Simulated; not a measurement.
**MnO2: the effect of functional**

MnO2:

```
Mn O
1.0
     2.81797    0.00000    0.00000
    -1.40899    2.44043    0.00000
     0.00000    0.00000    4.53919
Mn O
1 2
Direct
  0.00000 0.00000 0.50000
  0.33333 0.66667 0.70629
  0.66667 0.33333 0.29371
```

Measurements of this composition are mostly on another form, of space group No. 136.

The cell isn't the ideal one: volume scaled by 0.96.

Alike in all runs:

```yaml
Program: an electronic-structure code
Task: single point
Potentials_or_basis: all-electron LAPW, scalar-relativistic
Basis_error_allowed: 0.002 eV/atom
k_mesh: 11 × 11 × 6
Occupations: fermi-dirac, width 0.05 eV
Spin: collinear spin, ferromagnetic start
Starting_moments: "[4.0, 0.0, 0.0] μB"
```

| functional | cutoff | gap on the mesh (eV) | pressure (GPa) | largest force (eV/Å) |
| --- | --- | --- | --- | --- |
| LDA | 429 eV (chosen from the basis error) | ? | ? | ? |
| PBEsol | 430 eV (chosen from the basis error) | 0.59 | 6.7 | 0.46 |
| r2SCAN | 430 eV (chosen from the basis error) | 1.81 | 8.3 | 0.55 |

Q: What does the run with functional LDA give?

A: gap on the mesh 0.29 eV; pressure -0.2 GPa; largest force 0.08 eV/Å.

Caveats: an odd mesh through Γ misses points on the zone boundary, where band edges often lie; a cell with one magnetic atom can't hold antiferromagnetic order, which such compounds often take.

Wall time of the runs with 3 atoms in the input: PBEsol single point, 45 s; LDA single point, 49 s; r2SCAN single point, 60 s. They ran on 4 threads of Intel Xeon at 2.5 GHz (Skylake/Cascade Lake). Each time covers all that its run computed. The hosts were shared with other jobs. The program was a development build.
